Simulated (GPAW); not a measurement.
# LiF (Pm-3m) in GPAW: settings compared

One crystal, LiF, is run at these levels: LDA, PBE; tasks: relaxation of cell and atoms, single point.

Everything below comes from runs of GPAW 26.7.0. Logs are shortened: lines on timing, memory, paths and dates and some standing lists are left out, and cuts for length are marked. The log counts tension as positive stress, the text compression.

**1. The structure**

It takes space group Pm-3m (No. 221, cubic). The conventional cell has a = 2.560 Å, b = 2.560 Å, c = 2.560 Å, α = 90.00°, β = 90.00°, γ = 90.00°. Around F (site symmetry m-3m) lie 8 Li at 2.22 Å. Li (site symmetry m-3m) is surrounded by 8 F at 2.22 Å.

Measurements of this composition are mostly on another form, of space group No. 225.

**2. Relaxation of cell and atoms, LDA**

run.py reads:

```python
from ase.filters import FrechetCellFilter
from ase.io import read, write
from ase.optimize import FIRE
from gpaw import GPAW, PW

atoms = read('POSCAR')

calc = GPAW(mode=PW(800),
            xc='LDA',
            kpts={'size': (10, 10, 10), 'gamma': True},
            occupations={'name': 'methfessel-paxton', 'order': 0, 'width': 0.1},
            nbands=11,
            convergence={'density': 1e-05, 'forces': 0.0001},
            maxiter=150,
            txt='gpaw.txt')
atoms.calc = calc
opt = FIRE(FrechetCellFilter(atoms), trajectory='relax.traj', logfile='-')
done = opt.run(fmax=0.02, steps=60)
calc.write('gs.gpw')
write('result.traj', atoms)
print('Converged:', done)
print('Cell:', atoms.cell.cellpar().round(4))
print('Volume:', round(atoms.get_volume(), 4))
print(atoms.get_scaled_positions().round(5))
```

POSCAR reads:

```
LiF
1.0
    2.5595330000      0.0000000000      0.0000000000
    0.0000000000      2.5595330000      0.0000000000
    0.0000000000      0.0000000000      2.5595330000
F Li
1 1
Direct
    0.5000000000      0.5000000000      0.5000000000
    0.0000000000      0.0000000000      0.0000000000
```

Potentials or basis: the program's PAW data sets (release 1.2.1) made for this functional, pw.

On the command line:

```console
$ OMP_NUM_THREADS=1 python run.py
```

gpaw.txt:

```text
__  _  _
 | _ |_)|_||  |
 |__||  | ||/\| - 26.7.0

Input parameters:
  mode=PW(ecut=800.0),
  convergence={'density': 1e-05, 'forces': 0.0001},
  kpts=MonkhorstPack(size=(10, 10, 10), gamma=True),
  maxiter=150,
  nbands=11,
  occupations=Occupations(name='methfessel-paxton', order=0, width=0.1),
  xc=XC(name='LDA')

Diagonalizing LCAO Hamiltonian
Converting LCAO to pw mode
   .-----.
  /|     |
 * |     |
 | .-F---.
 |/     /
 Li----*

Atoms  # Å, Bohr magnetons
|   | symbol |        x |        y |        z |    initial magnetic moments |
|---|--------|----------|----------|----------|-----------------------------|
| 0 |      F | 1.279767 | 1.279767 | 1.279767 | ( 0.0000,  0.0000,  0.0000) |
| 1 |     Li | 0.000000 | 0.000000 | 0.000000 | ( 0.0000,  0.0000,  0.0000) |

Unit cell  # Å
| periodic |        x |        y |        z |  lengths |    angles |
|----------|----------|----------|----------|----------|-----------|
|      yes | 2.559533 | 0.000000 | 0.000000 | 2.559533 | 90.000000 |
|      yes | 0.000000 | 2.559533 | 0.000000 | 2.559533 | 90.000000 |
|      yes | 0.000000 | 0.000000 | 2.559533 | 2.559533 | 90.000000 |
[... 185 lines left out ...]
SCF iterations
|iter     | |      energy | eigst |  dens |force |
|---------|-|-------------|-------|-------|------|
|iter:   1| |   -9.964418 | -0.53 |       |      |
|iter:   2| |   -9.921268 | -2.76 | -1.13 |      |
|iter:   3| |   -9.792627 | -1.41 | -1.17 |      |
|iter:   4| |   -9.790801 | -3.67 | -1.60 |      |
|iter:   5| |   -9.790698c| -4.15 | -1.93 |      |
|iter:   6| |   -9.790703c| -6.59 | -3.06 |      |
|iter:   7| |   -9.790704c| -6.85 | -3.40 |      |
|iter:   8| |   -9.790704c| -8.34c| -5.11c|      |
|iter:   9| |   -9.790704c| -9.50c| -5.51c|-24.26c|

Converged in 9 steps
Energy contributions relative to reference atoms: (reference = -2898.567588)

Energy contributions:
  Kinetic:           9.067573
  Coulomb:          -8.997217
  Zero:              0.069133
  External:          0.000000
  Xc:               -9.930193
  Entropy:           0.000000
  Spinorbit:         0.000000
  ----------------------------
  Free energy:      -9.790704
  Extrapolated:     -9.790704
[... 26 lines left out ...]
Stress tensor  # eV/Ang^3
|        x |        y |        z |
|----------|----------|----------|
| 0.051239 | 0.000000 | 0.000000 |
| 0.000000 | 0.051239 | 0.000000 |
| 0.000000 | 0.000000 | 0.051239 |

Forces  # eV/Ang
|       x |       y |       z |
|---------|---------|---------|
| 0.00000 | 0.00000 | 0.00000 |  # F    0
| 0.00000 | 0.00000 | 0.00000 |  # Li   1

Interpolating wave functions to new cell

           F

       Li

Atoms  # Å, Bohr magnetons
|   | symbol |        x |        y |        z |    initial magnetic moments |
|---|--------|----------|----------|----------|-----------------------------|
| 0 |      F | 1.277021 | 1.277021 | 1.277021 | ( 0.0000,  0.0000,  0.0000) |
| 1 |     Li | 0.000000 | 0.000000 | 0.000000 | ( 0.0000,  0.0000,  0.0000) |

Unit cell  # Å
| periodic |         x |         y |        z |  lengths |    angles |
|----------|-----------|-----------|----------|----------|-----------|
|      yes |  2.554041 | -0.000000 | 0.000000 | 2.554041 | 90.000000 |
|      yes | -0.000000 |  2.554041 | 0.000000 | 2.554041 | 90.000000 |
|      yes |  0.000000 |  0.000000 | 2.554041 | 2.554041 | 90.000000 |

Number of symmetries: 48
Symmetry operations  # r_c * U_cc + t_c -> r_c
|    | kind |            matrix            |
|----|------|------------------------------|
|  0 |  E   |  1, 0, 0,  0, 1, 0,  0, 0, 1 |
|  1 |  σ   |  1, 0, 0,  0, 1, 0,  0, 0,-1 |
|  2 |  σ   |  1, 0, 0,  0, 0, 1,  0, 1, 0 |
|  3 |  C4  |  1, 0, 0,  0, 0, 1,  0,-1, 0 |
|  4 |  C4  |  1, 0, 0,  0, 0,-1,  0, 1, 0 |
|  5 |  σ   |  1, 0, 0,  0, 0,-1,  0,-1, 0 |
|  6 |  σ   |  1, 0, 0,  0,-1, 0,  0, 0, 1 |
|  7 |  C2  |  1, 0, 0,  0,-1, 0,  0, 0,-1 |
|  8 |  σ   |  0, 1, 0,  1, 0, 0,  0, 0, 1 |
|  9 |  C2  |  0, 1, 0,  1, 0, 0,  0, 0,-1 |
| 10 |  C3  |  0, 1, 0,  0, 0, 1,  1, 0, 0 |
| 11 |  S6  |  0, 1, 0,  0, 0, 1, -1, 0, 0 |
| 12 |  S6  |  0, 1, 0,  0, 0,-1,  1, 0, 0 |
| 13 |  C3  |  0, 1, 0,  0, 0,-1, -1, 0, 0 |
[... 166 lines left out ...]
SCF iterations
|iter     | |      energy | eigst |  dens |force |
|---------|-|-------------|-------|-------|------|
|iter:   1| |   -9.798290 | -2.03 |       |      |
|iter:   2| |   -9.797317 | -4.46 | -2.10 |      |
|iter:   3| |   -9.794805c| -2.91 | -2.17 |      |
|iter:   4| |   -9.794843c| -5.56 | -3.19 |      |
|iter:   5| |   -9.794863c| -6.30 | -3.43 |      |
|iter:   6| |   -9.794863c| -8.92c| -4.71 |      |
|iter:   7| |   -9.794863c| -7.77c| -5.09c|      |
|iter:   8| |   -9.794863c| -9.85c| -6.69c|-24.24c|

Converged in 8 steps
Energy contributions relative to reference atoms: (reference = -2898.567588)

Energy contributions:
  Kinetic:           9.215787
  Coulomb:          -9.103670
  Zero:              0.068752
  External:          0.000000
  Xc:               -9.975732
  Entropy:           0.000000
  Spinorbit:         0.000000
  ----------------------------
  Free energy:      -9.794863
  Extrapolated:     -9.794863
[... 26 lines left out ...]
Stress tensor  # eV/Ang^3
|        x |        y |        z |
|----------|----------|----------|
| 0.048961 | 0.000000 | 0.000000 |
| 0.000000 | 0.048961 | 0.000000 |
| 0.000000 | 0.000000 | 0.048961 |

Forces  # eV/Ang
|       x |       y |       z |
|---------|---------|---------|
| 0.00000 | 0.00000 | 0.00000 |  # F    0
| 0.00000 | 0.00000 | 0.00000 |  # Li   1

Interpolating wave functions to new cell

           F

       Li

Atoms  # Å, Bohr magnetons
|   | symbol |        x |        y |        z |    initial magnetic moments |
|---|--------|----------|----------|----------|-----------------------------|
| 0 |      F | 1.271685 | 1.271685 | 1.271685 | ( 0.0000,  0.0000,  0.0000) |
| 1 |     Li | 0.000000 | 0.000000 | 0.000000 | ( 0.0000,  0.0000,  0.0000) |
[... 533 lines left out ...]
Atoms  # Å, Bohr magnetons
|   | symbol |        x |        y |        z |    initial magnetic moments |
|---|--------|----------|----------|----------|-----------------------------|
| 0 |      F | 1.254618 | 1.254618 | 1.254618 | ( 0.0000,  0.0000,  0.0000) |
| 1 |     Li | 0.000000 | 0.000000 | 0.000000 | ( 0.0000,  0.0000,  0.0000) |

Unit cell  # Å
| periodic |         x |         y |        z |  lengths |    angles |
|----------|-----------|-----------|----------|----------|-----------|
|      yes |  2.509237 | -0.000000 | 0.000000 | 2.509237 | 90.000000 |
|      yes | -0.000000 |  2.509237 | 0.000000 | 2.509237 | 90.000000 |
|      yes |  0.000000 |  0.000000 | 2.509237 | 2.509237 | 90.000000 |

Number of symmetries: 48
Symmetry operations  # r_c * U_cc + t_c -> r_c
|    | kind |            matrix            |
|----|------|------------------------------|
|  0 |  E   |  1, 0, 0,  0, 1, 0,  0, 0, 1 |
|  1 |  σ   |  1, 0, 0,  0, 1, 0,  0, 0,-1 |
|  2 |  σ   |  1, 0, 0,  0, 0, 1,  0, 1, 0 |
|  3 |  C4  |  1, 0, 0,  0, 0, 1,  0,-1, 0 |
|  4 |  C4  |  1, 0, 0,  0, 0,-1,  0, 1, 0 |
|  5 |  σ   |  1, 0, 0,  0, 0,-1,  0,-1, 0 |
|  6 |  σ   |  1, 0, 0,  0,-1, 0,  0, 0, 1 |
|  7 |  C2  |  1, 0, 0,  0,-1, 0,  0, 0,-1 |
|  8 |  σ   |  0, 1, 0,  1, 0, 0,  0, 0, 1 |
|  9 |  C2  |  0, 1, 0,  1, 0, 0,  0, 0,-1 |
| 10 |  C3  |  0, 1, 0,  0, 0, 1,  1, 0, 0 |
| 11 |  S6  |  0, 1, 0,  0, 0, 1, -1, 0, 0 |
| 12 |  S6  |  0, 1, 0,  0, 0,-1,  1, 0, 0 |
| 13 |  C3  |  0, 1, 0,  0, 0,-1, -1, 0, 0 |
[... 219 lines left out ...]
Stress tensor  # eV/Ang^3
|        x |        y |        z |
|----------|----------|----------|
| 0.027086 | 0.000000 | 0.000000 |
| 0.000000 | 0.027086 | 0.000000 |
| 0.000000 | 0.000000 | 0.027086 |

Forces  # eV/Ang
|       x |        y |        z |
|---------|----------|----------|
| 0.00000 | -0.00000 | -0.00000 |  # F    0
| 0.00000 |  0.00000 |  0.00000 |  # Li   1

Interpolating wave functions to new cell

           F

       Li

Atoms  # Å, Bohr magnetons
|   | symbol |        x |        y |        z |    initial magnetic moments |
|---|--------|----------|----------|----------|-----------------------------|
| 0 |      F | 1.243908 | 1.243908 | 1.243908 | ( 0.0000,  0.0000,  0.0000) |
| 1 |     Li | 0.000000 | 0.000000 | 0.000000 | ( 0.0000,  0.0000,  0.0000) |
[... 245 lines left out ...]
Stress tensor  # eV/Ang^3
|         x |         y |        z |
|-----------|-----------|----------|
|  0.014360 | -0.000000 | 0.000000 |
| -0.000000 |  0.014360 | 0.000000 |
|  0.000000 |  0.000000 | 0.014360 |

Forces  # eV/Ang
|        x |        y |       z |
|----------|----------|---------|
| -0.00000 | -0.00000 | 0.00000 |  # F    0
| -0.00000 | -0.00000 | 0.00000 |  # Li   1

Interpolating wave functions to new cell

           F

       Li

Atoms  # Å, Bohr magnetons
|   | symbol |        x |        y |        z |    initial magnetic moments |
|---|--------|----------|----------|----------|-----------------------------|
| 0 |      F | 1.232608 | 1.232608 | 1.232608 | ( 0.0000,  0.0000,  0.0000) |
| 1 |     Li | 0.000000 | 0.000000 | 0.000000 | ( 0.0000,  0.0000,  0.0000) |

Unit cell  # Å
| periodic |         x |        y |        z |  lengths |    angles |
|----------|-----------|----------|----------|----------|-----------|
|      yes |  2.465216 | 0.000000 | 0.000000 | 2.465216 | 90.000000 |
|      yes | -0.000000 | 2.465216 | 0.000000 | 2.465216 | 90.000000 |
|      yes |  0.000000 | 0.000000 | 2.465216 | 2.465216 | 90.000000 |

Number of symmetries: 48
Symmetry operations  # r_c * U_cc + t_c -> r_c
|    | kind |            matrix            |
|----|------|------------------------------|
|  0 |  E   |  1, 0, 0,  0, 1, 0,  0, 0, 1 |
|  1 |  σ   |  1, 0, 0,  0, 1, 0,  0, 0,-1 |
|  2 |  σ   |  1, 0, 0,  0, 0, 1,  0, 1, 0 |
|  3 |  C4  |  1, 0, 0,  0, 0, 1,  0,-1, 0 |
|  4 |  C4  |  1, 0, 0,  0, 0,-1,  0, 1, 0 |
|  5 |  σ   |  1, 0, 0,  0, 0,-1,  0,-1, 0 |
|  6 |  σ   |  1, 0, 0,  0,-1, 0,  0, 0, 1 |
|  7 |  C2  |  1, 0, 0,  0,-1, 0,  0, 0,-1 |
|  8 |  σ   |  0, 1, 0,  1, 0, 0,  0, 0, 1 |
|  9 |  C2  |  0, 1, 0,  1, 0, 0,  0, 0,-1 |
| 10 |  C3  |  0, 1, 0,  0, 0, 1,  1, 0, 0 |
| 11 |  S6  |  0, 1, 0,  0, 0, 1, -1, 0, 0 |
| 12 |  S6  |  0, 1, 0,  0, 0,-1,  1, 0, 0 |
| 13 |  C3  |  0, 1, 0,  0, 0,-1, -1, 0, 0 |
[... 212 lines left out ...]
Gap: 8.264 eV
Transition (v -> c):
  (s=0, k=50, n=3, [0.50, 0.50, 0.00]) -> (s=0, k=0, n=4, [0.00, 0.00, 0.00])
Direct/indirect transitions are different
Direct gap: 9.076 eV
Transition at: (s=0, k=0, n=3, [0.00, 0.00, 0.00])

Stress tensor  # eV/Ang^3
|         x |         y |         z |
|-----------|-----------|-----------|
| -0.000918 | -0.000000 |  0.000000 |
| -0.000000 | -0.000918 |  0.000000 |
|  0.000000 |  0.000000 | -0.000918 |

Forces  # eV/Ang
|       x |        y |       z |
|---------|----------|---------|
| 0.00000 | -0.00000 | 0.00000 |  # F    0
| 0.00000 |  0.00000 | 0.00000 |  # Li   1

# Writing to gs.gpw (mode='')
```

It took 67 s on 1 thread of Arm Neoverse V1, shared host; peak memory 0.18 GiB.

Results:

```yaml
Free_energy: -9.8174 eV
Relaxed_volume: 7.49 Å³/atom
Relaxed_cell: a = 2.465 Å, b = 2.465 Å, c = 2.465 Å, α = 90.00°, β = 90.00°, γ = 90.00°
Space_group_after_relaxing_to_0.05_Å: Pm-3m (No. 221)
Energy_gained_by_relaxing: 13.3 meV/atom
Ionic_steps: 7
Pressure_after_relaxing: 0.1 GPa
Band_gap_on_the_k_mesh: 8.26 eV, indirect (least direct gap 9.08 eV)
```

Step by step:
```csv
step,energy change (eV),largest force (eV/Å),pressure (GPa),volume (Å³)
1,0.0000,0.0000,-8.21,16.77
2,-0.0042,0.0000,-7.84,16.66
3,-0.0112,0.0000,-7.09,16.45
4,-0.0195,0.0000,-5.93,16.16
5,-0.0264,0.0000,-4.34,15.80
6,-0.0296,0.0000,-2.30,15.40
7,-0.0267,0.0000,0.15,14.98
```

Final structure:
```
F Li
1.0
     2.46522    0.00000    0.00000
     0.00000    2.46522    0.00000
     0.00000    0.00000    2.46522
F Li
1 1
Direct
  0.50000 0.50000 0.50000
  0.00000 0.00000 0.00000
```

Levels at points of the mesh, in eV from the valence-band top:
| k point | band 2 | band 3 | band 4 | band 5 | band 6 | band 7 |
| --- | --- | --- | --- | --- | --- | --- |
| (0.00, 0.00, 0.00) | -0.81 | -0.81 | -0.81 | 8.26 | 19.36 | 19.36 |
| (0.50, 0.00, 0.00) | -4.31 | -0.33 | -0.33 | 9.35 | 15.02 | 21.05 |
| (0.50, 0.50, 0.00) | -3.89 | -3.89 | 0.00 | 13.80 | 14.18 | 14.18 |
| (0.50, 0.50, 0.50) | -2.67 | -2.67 | -2.67 | 10.94 | 10.94 | 10.94 |

Caveat: the data sets keep Ga 3d, Li 1s and Be 1s frozen, and some such compounds lay over 1.5 % in volume off other programs; the real-space grid changes only in steps as the cell moves. A k mesh can miss the band edges.

**3. Single point, PBE**

run.py reads:

```python
from ase import Atoms
from ase.dft.bandgap import bandgap
from ase.io import write
from ase.units import GPa
from gpaw import GPAW, PW

atoms = Atoms(['F', 'Li'],
              cell=[[2.559533, 0.0, 0.0],
                    [0.0, 2.559533, 0.0],
                    [0.0, 0.0, 2.559533]],
              scaled_positions=[[0.5, 0.5, 0.5],
                                [0.0, 0.0, 0.0]],
              pbc=True)

calc = GPAW(mode=PW(800),
            xc='PBE',
            kpts={'size': (10, 10, 10), 'gamma': True},
            occupations={'name': 'methfessel-paxton', 'order': 0, 'width': 0.05},
            nbands=11,
            convergence={'density': 1e-05, 'energy': 1e-05},
            maxiter=150,
            txt='gpaw.txt')
atoms.calc = calc
energy = atoms.get_potential_energy()
forces = atoms.get_forces()
stress = atoms.get_stress()
calc.write('gs.gpw')
write('result.traj', atoms)
print(f'Energy: {energy:.6f} eV')
print('Forces (eV/A):')
print(forces.round(4))
print('Stress (GPa):', (stress / GPa).round(3))
print('Fermi level:', round(calc.get_fermi_level(), 4), 'eV')
print(f'Gap: {bandgap(calc)[0]:.4f} eV, direct: {bandgap(calc, direct=True)[0]:.4f} eV')
```

Potentials or basis: GPAW PAW data sets (gpaw-data 1.2.1), pw.

On the command line:

```console
$ OMP_NUM_THREADS=1 python run.py
```

gpaw.txt:

```text
__  _  _
 | _ |_)|_||  |
 |__||  | ||/\| - 26.7.0

Input parameters:
  mode=PW(ecut=800.0),
  convergence={'density': 1e-05, 'energy': 1e-05},
  kpts=MonkhorstPack(size=(10, 10, 10), gamma=True),
  maxiter=150,
  nbands=11,
  occupations=Occupations(name='methfessel-paxton', order=0, width=0.05),
  xc=XC(name='PBE')

Diagonalizing LCAO Hamiltonian
Converting LCAO to pw mode
   .-----.
  /|     |
 * |     |
 | .-F---.
 |/     /
 Li----*

Atoms  # Å, Bohr magnetons
|   | symbol |        x |        y |        z |    initial magnetic moments |
|---|--------|----------|----------|----------|-----------------------------|
| 0 |      F | 1.279767 | 1.279767 | 1.279767 | ( 0.0000,  0.0000,  0.0000) |
| 1 |     Li | 0.000000 | 0.000000 | 0.000000 | ( 0.0000,  0.0000,  0.0000) |

Unit cell  # Å
| periodic |        x |        y |        z |  lengths |    angles |
|----------|----------|----------|----------|----------|-----------|
|      yes | 2.559533 | 0.000000 | 0.000000 | 2.559533 | 90.000000 |
|      yes | 0.000000 | 2.559533 | 0.000000 | 2.559533 | 90.000000 |
|      yes | 0.000000 | 0.000000 | 2.559533 | 2.559533 | 90.000000 |

Number of symmetries: 48
Symmetry operations  # r_c * U_cc + t_c -> r_c
|    | kind |            matrix            |
|----|------|------------------------------|
|  0 |  E   |  1, 0, 0,  0, 1, 0,  0, 0, 1 |
|  1 |  σ   |  1, 0, 0,  0, 1, 0,  0, 0,-1 |
|  2 |  σ   |  1, 0, 0,  0, 0, 1,  0, 1, 0 |
|  3 |  C4  |  1, 0, 0,  0, 0, 1,  0,-1, 0 |
[... 170 lines left out ...]
- Maximum [total energy] change in last 3 cyles: 1e-05 eV / valence electron
- Maximum integral of absolute [eigenst]ate change: 4e-08 eV^2 / valence electron
maximum number of iterations: 150

SCF iterations
|iter     | |      energy | eigst |  dens |
|---------|-|-------------|-------|-------|
|iter:   1| |   -9.171090 | -0.63 |       |
|iter:   2| |   -9.119686 | -2.70 | -1.09 |
|iter:   3| |   -8.975203 | -1.20 | -1.13 |
|iter:   4| |   -8.978607 | -4.00 | -1.57 |
|iter:   5| |   -8.980964 | -3.71 | -1.88 |
|iter:   6| |   -8.980989 | -5.68 | -3.02 |
|iter:   7| |   -8.980997c| -6.11 | -3.36 |
|iter:   8| |   -8.980997c| -7.78c| -4.73 |
|iter:   9| |   -8.980997c| -7.80c| -5.08c|

Converged in 9 steps
Energy contributions relative to reference atoms: (reference = -2916.868605)

Energy contributions:
  Kinetic:           9.942639
  Coulomb:          -9.627198
  Zero:              0.091712
  External:          0.000000
  Xc:               -9.388150
  Entropy:           0.000000
  Spinorbit:         0.000000
  ----------------------------
  Free energy:      -8.980997
  Extrapolated:     -8.980997

dipole moment: (-1.472498, -1.472498, -1.472498)  # |e|*Ang

Fermi level: 3.189
Eigenvalues  # (at kpt = [0.000, 0.000, 0.000])
| band index |      eig [eV] | occ [0-2] |
|------------|---------------|-----------|
|          0 |       -20.429 |     2.000 |
|          1 |        -0.273 |     2.000 |
|          2 |        -0.273 |     2.000 |
|          3 |        -0.273 |     2.000 |
|          4 |         7.870 |     0.000 |
|          5 |        19.394 |     0.000 |
|          6 |        19.394 |     0.000 |
|          7 |        21.411 |     0.000 |
|          8 |        21.411 |     0.000 |
|          9 |        21.411 |     0.000 |
|         10 |        39.119 |     0.000 |

Gap: 7.474 eV
Transition (v -> c):
  (s=0, k=50, n=3, [0.50, 0.50, 0.00]) -> (s=0, k=0, n=4, [0.00, 0.00, 0.00])
Direct/indirect transitions are different
Direct gap: 8.143 eV
Transition at: (s=0, k=0, n=3, [0.00, 0.00, 0.00])

Forces  # eV/Ang
|        x |        y |       z |
|----------|----------|---------|
| -0.00000 | -0.00000 | 0.00000 |  # F    0
|  0.00000 |  0.00000 | 0.00000 |  # Li   1

Stress tensor  # eV/Ang^3
|        x |        y |        z |
|----------|----------|----------|
| 0.007519 | 0.000000 | 0.000000 |
| 0.000000 | 0.007519 | 0.000000 |
| 0.000000 | 0.000000 | 0.007519 |

# Writing to gs.gpw (mode='')
```

stdout:

```text
Energy: -8.980997 eV
Forces (eV/A):
[[-0. -0.  0.]
 [ 0.  0.  0.]]
Stress (GPa): [1.205 1.205 1.205 0.    0.    0.   ]
Fermi level: 3.189 eV
Gap: 7.4737 eV, direct: 8.1432 eV
```

Wall time 11 s (1 thread of Arm Neoverse V1, shared host); peak memory 0.14 GiB.

What came out:

```yaml
Free_energy: -8.9810 eV
Pressure: -1.2 GPa
Band_gap_on_the_k_mesh: 7.47 eV, indirect (least direct gap 8.14 eV)
```

Levels at points of the mesh, in eV from the valence-band top:
| k point | band 1 | band 2 | band 3 | band 4 | band 5 | band 6 | band 7 |
| --- | --- | --- | --- | --- | --- | --- | --- |
| (0.00, 0.00, 0.00) | -20.83 | -0.67 | -0.67 | -0.67 | 7.47 | 19.00 | 19.00 |
| (0.50, 0.00, 0.00) | -20.35 | -3.68 | -0.27 | -0.27 | 9.11 | 14.00 | 20.38 |
| (0.50, 0.50, 0.00) | -19.83 | -3.24 | -3.24 | 0.00 | 13.35 | 13.66 | 13.66 |
| (0.50, 0.50, 0.50) | -19.40 | -2.24 | -2.24 | -2.24 | 11.11 | 11.11 | 11.11 |

Caveat: the data sets keep Ga 3d, Li 1s and Be 1s frozen, and some such compounds lay over 1.5 % in volume off other programs. A k mesh can miss the band edges.
